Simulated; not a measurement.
input.yaml

```yaml
crystal:
  lattice:
    - [5.0864437293, 0.0, 0.0]
    - [0.0, 5.0864437293, 0.0]
    - [0.0, 0.0, 5.0864437293]
  atoms:
    - { symbol: Sr, position: [0.0, 0.5, 0.5] }
    - { symbol: Sr, position: [0.5, 0.0, 0.5] }
    - { symbol: Sr, position: [0.5, 0.5, 0.0] }
    - { symbol: As, position: [0.0, 0.0, 0.0] }
    - { symbol: "N", position: [0.5, 0.5, 0.5] }
basis:
  ecutwfc: 500
kpoints:
  mp_grid: { grid: [6, 6, 6] }
  band_path:
    path:
      - [[0.0, 0.0, 0.0], [0.0, 0.5, 0.0], [0.5, 0.5, 0.0], [0.0, 0.0, 0.0], [0.5, 0.5, 0.5], [0.0, 0.5, 0.0]]
      - [[0.5, 0.5, 0.5], [0.5, 0.5, 0.0]]
    npoints: 14
hamiltonian:
  xc: r2scan
scf:
  occupations: { method: gaussian, width: 0.02 }
output:
  forces: true
  stress: true
  eigenvalues: true
  populations: true
  dos: { projected: true, de: 0.02, nscf_kmesh: { grid: [9, 9, 9] } }
  bader: true
```

It can be run as
```bash
dft run input.yaml --threads 1 --pin off --backend cpu --events-out ev --progress --plain --runs-dir out  # memory cap (--max-ram) not shown
```

Method: DFT r2SCAN, scalar-relativistic, plane waves, PAW.

Part of what the program printed, abridged:

```
Pseudopotentials: kind: paw
Pseudopotential: Sr, paw, valence charge 10, recommended cutoff 500 eV (meta_gga)
Pseudopotential: As, paw, valence charge 15, recommended cutoff 500 eV (meta_gga)
Pseudopotential: N, paw, valence charge 5, recommended cutoff 500 eV (meta_gga)
Functional definition: r2SCAN
Crystal: 5 atoms, lattice volume = 131.596 Å³
Basis set: ecut = 500 eV, 3407 PW (Γ), exchange–correlation on 160×160×160 points (64 copies of the dense FFT grid, shifted against one another)
Bands: 30, of which v1, the nominal top of the filled ones, is band 25 counted from 1 (24 counted from 0)
Symmetry: 48 space group operations
Space group: Pm-3m (ITA 221), of the structure as read, at distance tolerance 5.1e-5 Å
k-points: 20 of 216
Initial density: superposition of atomic densities (neutral atoms: chi_scale 0, normalization atom), corrected by the library's trained network
Initial wavefunctions: pseudopotential atomic-orbital guess
Functional: x = r2scan, c = r2scan; τ floored in thin density (d = 2e-4 eV/Å³)
SCF iter   1: F=—  HF=-15919.942700 eV  |F-HF|=—  |Δ(HF+E_count)|=         —  Δρ=6.53e-3  dr2=1.19e-1  dr2_τ=9.97e-2  ethr=1.77e-3  ⟨swp⟩=10.0  Hψ=3368  notcnv=0
SCF iter   2: F=—  HF=-15920.117437 eV  |F-HF|=—  |Δ(HF+E_count)|=   1.75e-1  Δρ=3.86e-3  dr2=1.25e-2  dr2_τ=3.44e-3  ethr=2.37e-4  ⟨swp⟩=3.2  Hψ=1304  notcnv=0  defer=20
SCF iter   3: F=—  HF=-15920.116969 eV  |F-HF|=—  |Δ(HF+E_count)|=   4.68e-4  Δρ=1.70e-3  dr2=3.74e-3  dr2_τ=2.93e-4  ethr=2.50e-5  ⟨swp⟩=2.0  Hψ=835  notcnv=0  defer=20
SCF iter   4: F=—  HF=-15920.116987 eV  |F-HF|=—  |Δ(HF+E_count)|=   1.75e-5  Δρ=5.81e-4  dr2=4.47e-4  dr2_τ=5.00e-5  ethr=7.47e-6  ⟨swp⟩=2.0  Hψ=817  notcnv=0  defer=20
SCF iter   5: F=—  HF=-15920.116971 eV  |F-HF|=—  |Δ(HF+E_count)|=   1.54e-5  Δρ=1.50e-4  dr2=3.38e-5  dr2_τ=3.62e-6  ethr=8.93e-7  ⟨swp⟩=2.0  Hψ=757  notcnv=0  defer=20
SCF iter   6: F=—  HF=-15920.116955 eV  |F-HF|=—  |Δ(HF+E_count)|=   1.63e-5  Δρ=6.32e-5  dr2=4.33e-6  dr2_τ=5.27e-7  ethr=6.76e-8  ⟨swp⟩=2.0  Hψ=1020  notcnv=0  defer=20
SCF iter   7: F=—  HF=-15920.116956 eV  |F-HF|=—  |Δ(HF+E_count)|=   1.43e-6  Δρ=2.08e-5  dr2=8.32e-7  dr2_τ=1.26e-7  ethr=8.66e-9  ⟨swp⟩=2.0  Hψ=740  notcnv=0  defer=20
SCF iter   8: F=—  HF=-15920.116956 eV  |F-HF|=—  |Δ(HF+E_count)|=   6.22e-8  Δρ=8.06e-6  dr2=1.23e-7  dr2_τ=4.66e-9  ethr=1.66e-9  ⟨swp⟩=2.0  Hψ=733  notcnv=0  defer=20
SCF iter   9: F=-15920.116956 eV  HF=-15920.116956 eV  |F-HF|=5.31e-10  |Δ(HF+E_count)|=   1.18e-8  Δρ=1.15e-6  dr2=1.75e-9  dr2_τ=8.56e-11  ethr=2.00e-10  ⟨swp⟩=11.8  Hψ=2544  notcnv=0
SCF 1 converged in 9 iterations: F = -15920.116956 eV  dr2 = 1.75e-9
SCF converged after 9 iterations
Free energy (F): -15920.116956 eV
Harris-Foulkes:  -15920.116956 eV  (|F-HF|=5.31e-10)
Internal energy: -15920.116956 eV  (E = F + TS)
E sigma→0 (E₀):  -15920.116956 eV
Fermi energy:    8.715023 eV
--- Per-component energies (eV) ---
  E_band       = -532.245195
  E_kinetic    = 972.643860
  E_local      = -4033.982945  (includes V_loc(G=0)·N_el)
  E_nonlocal   = -20.808932
  E_hartree    = 1570.650900
  E_xc         = -626.505858
  E_vxc        = -704.349362  (∫ρ·V_xc dr)
  E_paw        = -10123.453818  (= ΣΔE_a)
  E_vpaw       = 75.434795  (= ΣTr[D̂ρ^β])
  E_aug_tail   = 0.000008  (compensation charges beyond the density's cutoff)
  E_vtau       = 37.514974  (kinetic-family band-sum trace: ∫τ·v_τ [+ j·A + Jᵃ·Aᵃ] dr)
  E_ewald      = -3656.735088
  E_core_change = -1.925082  (= ΣΔE_core)
  E_smearing   =  0.000000  (= −TS)
--- Forces (eV/Å), atoms counted from 1 ---
  atom   1  Sr     0.00000000     0.00000000     0.00000000
  atom   2  Sr     0.00000000     0.00000000     0.00000000
  atom   3  Sr     0.00000000     0.00000000     0.00000000
  atom   4  As     0.00000000     0.00000000     0.00000000
  atom   5  N      0.00000000     0.00000000     0.00000000
--- Stress (GPa, compression-positive) ---
       -0.001784       0.000000       0.000000
        0.000000      -0.001784       0.000000
        0.000000       0.000000      -0.001784
  P = ⅓ Tr σ = -0.0018 GPa (-0.018 kbar)
--- Band table (eV; the first three rows and the last of 20) ---
  k-point 0: bands = ["-27.9397", "-27.8035", "-27.8035", "-26.7577", "-26.7577", "-26.7577", "-26.7565", "-26.7565", "-9.7029", "-9.7029", "-9.7029", "-9.3657", "-9.3657", "-9.3657", "-8.9450", "-8.9450", "-8.9450", "-4.4785", "-1.6289", "7.3408", "7.3408", "7.3408", "8.3165", "8.3165", "8.3165", "9.1133", "9.1133", "9.3759", "10.0966", "10.0966"]
  k-point 1: bands = ["-27.9316", "-27.8114", "-27.8034", "-26.7577", "-26.7577", "-26.7577", "-26.7566", "-26.7565", "-9.6837", "-9.6776", "-9.6776", "-9.3751", "-9.3751", "-9.3704", "-9.0371", "-8.9631", "-8.9631", "-4.3192", "-1.5734", "6.6762", "7.2527", "7.2527", "7.7111", "8.1185", "8.1185", "9.3509", "9.4731", "10.2109", "10.3271", "10.6187"]
  k-point 2: bands = ["-27.9108", "-27.8318", "-27.8031", "-26.7578", "-26.7578", "-26.7577", "-26.7566", "-26.7565", "-9.6187", "-9.6148", "-9.6148", "-9.4051", "-9.4051", "-9.3798", "-9.2384", "-9.0002", "-9.0002", "-3.9984", "-1.4580", "5.8597", "6.8700", "7.0786", "7.0786", "7.8824", "7.8824", "9.9601", "10.1216", "10.5111", "11.6238", "11.7418"]
  k-point 19: bands = ["-27.8472", "-27.8472", "-27.8472", "-26.7576", "-26.7576", "-26.7576", "-26.7566", "-26.7566", "-10.2707", "-9.7316", "-9.7316", "-9.7316", "-9.1550", "-9.1550", "-9.1550", "-8.7933", "-8.7933", "-2.8364", "-1.4271", "5.8653", "5.8653", "5.8653", "6.7778", "6.7778", "6.7778", "10.8711", "10.8711", "10.8711", "11.6105", "12.4147"]
--- Löwdin populations: 5 sites ---
  site symbol q [e]
     0     Sr      8.4564
     1     Sr      8.4564
     2     Sr      8.4564
     3     As     16.7457
     4      N      6.8743
  spilling = 0.020215 (of n_electrons = 50.000000)
--- Bader charges: 5 sites ---
  site symbol charge [e]  shift [e]
     0     Sr      1.3804     0.0001
     1     Sr      1.3804     0.0001
     2     Sr      1.3804     0.0001
     3     As     -2.1018     0.0000
     4      N     -2.0395     0.0003
  estimated error of the sums over rays = 4.6e-4 e
```

The run converged.

Time and hardware: the r2SCAN single point behind this (5 atoms in its input) needed 29 s (wall time) on one thread (processor not recorded). The program was a development build.
